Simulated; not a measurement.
Wanted: the native input for a run.

* Task: single point
* Functional: PBE
* Potentials or basis: built-in PAW
* Cutoff: 420 eV (not typed: the program's choice for these potentials)
* k mesh: 9 × 9 × 9
* Occupations: gaussian, width 0.013 eV
* Spin: no spin polarisation

The system is ZrS.

```
Zr S
1.0
     0.00000    2.62500    2.62500
     2.62500    0.00000    2.62500
     2.62500    2.62500    0.00000
Zr S
1 1
Direct
  0.00000 0.00000 0.00000
  0.50000 0.50000 0.50000
```

The input as run:

input.yaml

```yaml
crystal:
  lattice:
    - [0.0, 2.625, 2.625]
    - [2.625, 0.0, 2.625]
    - [2.625, 2.625, 0.0]
  atoms:
    - { symbol: Zr, position: [0.0, 0.0, 0.0] }
    - { symbol: S, position: [0.5, 0.5, 0.5] }
hamiltonian:
  xc: pbe
  pseudopotentials: { kind: paw }
kpoints:
  mp_grid: { grid: [9, 9, 9] }
scf:
  occupations: { method: gaussian, width: 0.013 }
output:
  forces: true
  stress: true
  eigenvalues: true
```

Potentials or basis: built-in PAW.

The run is started by

```bash
$ dft run input.yaml --threads 2 --pin off --max-ram 5632MiB --backend cpu --events-out ev --progress --plain --runs-dir out
```

It gave:

The pressure is -1.7 GPa. The band gap on the k mesh is none (metal or under the smearing width).

Run time: 0.95 s on 2 threads of Arm Neoverse V1 (shared host), peak memory 0.3 GiB.
